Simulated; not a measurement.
Runs of the program on GdZn. It takes space group Pm-3m (No. 221, cubic). The conventional cell has a = 3.618 Å, b = 3.618 Å, c = 3.618 Å, α = 90.00°, β = 90.00°, γ = 90.00°. Gd (site symmetry m-3m) has 8 Zn at 3.13 Å as nearest neighbours. Zn (site symmetry m-3m) is surrounded by 8 Gd at 3.13 Å.

```tsv
task	level	potentials or basis	spin	k mesh	cutoff (eV)	basis error allowed	pressure (GPa)	moment (μB)
band structure	PBEsol	all-electron LAPW, inner shells corrected to Dirac's equation	collinear, ferromagnetic start	7 × 7 × 7	197	0.001 eV/atom	-3.7	7.43
band structure	PBEsol	all-electron LAPW, relativistic spinors	non-collinear, ferromagnetic start, SOC	5 × 5 × 5	197	0.001 eV/atom	(a)	(b)
single point	PBEsol	all-electron LAPW, scalar-relativistic	collinear, ferromagnetic start	7 × 7 × 7	197	0.001 eV/atom	-3.7	7.43
band structure	PBEsol	all-electron PAW datasets made for the crystal	collinear, ferromagnetic start	7 × 7 × 7	280	-	-3.7	7.43
band structure	PBEsol	all-electron LAPW, non-relativistic	collinear, ferromagnetic start	7 × 7 × 7	196	0.001 eV/atom	2.2	6.55
band structure	PBEsol	all-electron LAPW, scalar-relativistic	collinear, ferromagnetic start	5 × 5 × 5	197	0.001 eV/atom	-3.7	7.58
band structure	LDA	all-electron LAPW, scalar-relativistic	collinear, ferromagnetic start	7 × 7 × 7	197	0.001 eV/atom	-6.0	7.34
```

Alike in all rows: cell as given; smearing fermi-dirac 0.05 eV.

Question: Estimate the missing entries.

Answer: (a) -3.8; (b) 7.54.

Caveats: an open f shell can end in a state above the lowest; the k mesh is thin for a metal, which can move the energy by tens of meV per atom (some runs); the magnetic state may not be the lowest (some runs); relativity is left out, which matters for the heavier elements (some runs).

Not every run made on this cell is shown here.

Wall time of the runs with 2 atoms in the input: PBEsol single point, 17 s; LDA band structure, 25 s; PBEsol band structure (4 runs), 37 to 54 s each; PBEsol band structure with spin-orbit coupling, 3.9 min. They ran on 2 threads of various Arm Neoverse and Intel Xeon processors. Launch command: `dft run input.yaml --threads 2 --pin off --max-ram 6144MiB --backend cpu --events-out ev --progress --plain --runs-dir out`. Each time covers all that its run computed. The hosts were shared with other jobs. The program was a development build.
